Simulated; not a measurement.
Space group P6_3/mmc (No. 194). a = 5.245 Å, b = 5.245 Å, c = 4.208 Å, α = 90.00°, β = 90.00°, γ = 120.00°
```tsv
atom	site	symmetry	x	y	z
Ni	6h	mm2	0.8406	0.6811	0.2500
Sn	2c	-6m2	0.3333	0.6667	0.2500
```

Equation of state of this Ni3Sn structure (not necessarily the ground state), with shape and atoms relaxed at each volume where symmetry leaves them free. It has no gap at any of these volumes. The calculation used DFT r2SCAN, scalar-relativistic, plane waves, PAW.

Settings: cutoff 500 eV, Γ-centred mesh 12×12×8 on the computed 8-atom cell, Gaussian smearing of 0.10 eV; no spin polarisation.

```csv
V (Å³/atom),E − E(largest V) (meV/atom),P (GPa)
11.781,5.89,13.36
12.157,-16.62,6.08
12.533,-23.48,-0.01
12.909,-17.22,-5.12
13.285,0.00,-9.38
```

Task: Fit a third-order Birch–Murnaghan equation to E(V).

Result: V0 = 12.53 Å³/atom, B0 = 186 GPa, B0' = 4.9.

Cost: 5 runs of about 33 core-minutes in all, on Arm Neoverse V2 (shared hosts).